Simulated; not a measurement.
**ZnH₂SO₅ — ⁶⁷Zn nuclear quadrupole resonance**

Cell: an entry of the Crystallography Open Database (COD) whose atoms were relaxed with PBE, the cell held.

```
Zn H S O
1.0
     3.46250   -3.79550    0.00000
     3.46250    3.79550    0.00000
    -3.31825    0.00000    6.72938
Zn H S O
2 4 2 10
Direct
  0.00000 0.50000 0.00000
  0.50000 0.00000 0.50000
  0.05173 0.12459 0.70557
  0.87541 0.94827 0.79443
  0.94827 0.87541 0.29443
  0.12459 0.05173 0.20557
  0.40585 0.59415 0.75000
  0.59415 0.40585 0.25000
  0.30786 0.71788 0.59321
  0.28212 0.69214 0.90679
  0.69214 0.28212 0.40679
  0.71788 0.30786 0.09321
  0.71812 0.67604 0.83758
  0.32396 0.28188 0.66242
  0.28188 0.32396 0.16242
  0.67604 0.71812 0.33758
  0.88759 0.11241 0.75000
  0.11241 0.88759 0.25000
```

Atom numbers follow the list; atoms alike are taken as one site, whose name carries the number of the first.

Computed with an electronic-structure code: DFT, PBE, plane waves and PAW, scalar-relativistic, 420 eV cutoff, Γ-centred 5×5×4 k-points, Fermi–Dirac smearing 0.02 eV.

⁶⁷Zn: I = 5/2, Q = 122.0 mb (year-2017 value). Static lattice, zero field.

(1) Predict the zero-field ⁶⁷Zn lines of each site.

Answers

(1) For I = 5/2 and η = 0 the lines are 3|C_Q|/20 and twice that; η pulls their ratio below 2. At large η the states mix, and weaker lines appear at sums of the main ones; lines under 5 % of the strongest are left out.

```tsv
site	atoms	V_zz (10²¹ V/m²)	C_Q (MHz)	η	line frequencies (MHz)
Zn	1, 2	2.16	6.37	0.94	1.63, 1.70, 3.33
```

The entry's hydrogen positions were far off; the other atoms hardly move on relaxation.

The relaxation (8 steps) took 3.8 min of wall time (3.8 min of CPU time) and 0.64 GiB at its peak, on 1 thread of Arm Neoverse V1 (aarch64; 8 cores open to the job, memory cap 3.0 GiB, no GPU), a shared host with a load of 0.6 a core.
